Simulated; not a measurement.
# Mo2N: the effect of target pressure

Crystal: Mo2N.

```xyz
6
Lattice="-2.1000 2.1000 4.0000 2.1000 -2.1000 4.0000 2.1000 2.1000 -4.0000" Properties=species:S:1:pos:R:3 pbc="T T T"
Mo    0.0000    0.0000    5.9360
Mo    2.1000    0.0000    3.9360
Mo    2.1000    0.0000    0.0640
Mo    0.0000    0.0000    2.0640
N     0.0000    2.1000    2.0000
N     0.0000    0.0000    0.0000
```

Alike in all runs:

```yaml
Program: an electronic-structure code
Task: relaxation of cell and atoms
Functional: r2SCAN
Potentials_or_basis: built-in PAW
Cutoff: "500 eV (not typed: the program's choice for these potentials)"
k_mesh: 9 × 9 × 9
Occupations: fermi-dirac, width 0.05 eV
Spin: no spin polarisation
```

Each run relaxes the cell or the atoms first.

```tsv
target pressure	relaxed volume (Å³/atom)
0 GPa	11.96
2 GPa	11.88
5 GPa	11.77
10 GPa	11.61
20 GPa	11.30
30 GPa	?
```

Problem. What does the run with target pressure 30 GPa give?

Solution. Relaxed volume 11.04 Å³/atom.

Worked out: In Murnaghan's law V^(-B') rises as a straight line in P. The other rows fit best with B' = 4.1, V0 = 11.96 Å³/atom and B0 = 315 GPa, which gives 11.03 Å³/atom at 30 GPa, against the run's 11.04.

Caveats: the plane-wave basis is chosen anew once the cell has moved, so the energies of steps on either side of that aren't comparable; the PAW data sets come from PBE, with cores solved anew for the run's functional, which leaves a small shift of forces and pressure.

Cost: 6 timed runs behind this (r2SCAN cell relaxation; inputs of 6 atoms) took 89 s to 1.9 min of wall time each (median 98 s), on 2 threads of Arm Neoverse V1. Launch command: `dft run input.yaml --threads 2 --pin off --max-ram 5632MiB --backend cpu --events-out ev --progress --plain --runs-dir out`. The hosts were shared, so the times are rough. The program was a development build.
